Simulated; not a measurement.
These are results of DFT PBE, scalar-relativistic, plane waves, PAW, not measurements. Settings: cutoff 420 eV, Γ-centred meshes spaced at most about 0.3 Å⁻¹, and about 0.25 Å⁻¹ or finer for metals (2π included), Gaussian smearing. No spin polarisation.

These are static total energies at zero pressure.

Two relaxed structures of Ti2Cd:

A.

```
Ti Cd
1.0
     2.99214    0.00000    0.00000
     0.00000    4.12559    0.00000
     0.00000    0.00000    9.04686
Ti Cd
4 2
Direct
  0.00000 0.50000 0.92683
  0.50000 0.00000 0.07317
  0.00000 0.50000 0.23313
  0.50000 0.00000 0.76687
  0.00000 0.50000 0.59021
  0.50000 0.00000 0.40979
```

B.

```
Ti Cd
1.0
     1.50114    0.86668    7.20896
    -1.50114    0.86668    7.20896
     0.00000   -1.73337    7.20896
Ti Cd
2 1
Direct
  0.71673 0.71673 0.71673
  0.28327 0.28327 0.28327
  0.50000 0.50000 0.50000
```

Question: Which is lower in energy, and by how much?

Answer: B is lower, by 14 meV/atom. A has Ti and Cd ordered on fcc sites, space group Pmmn (No. 59), 18.6 Å³/atom and no gap on its mesh; B has space group R-3m (No. 166), 18.8 Å³/atom and no gap. Counting all near atoms (those within 1.25 times the shortest distance at each site), A and B both have Ti 12, Cd 12. Both come from invented guesses. The lowest form computed isn't among them: it has Ti and Cd ordered on fcc sites, space group I4/mmm (No. 139), 18.5 Å³/atom, is reached from a cell as deposited in COD and lies 80 meV/atom below the best shown.

For metals, differences of a few meV/atom aren't resolved. Cells relaxed within their symmetry can be saddle points. Some candidate types were left out of the draw beforehand, so a known form may be missing.
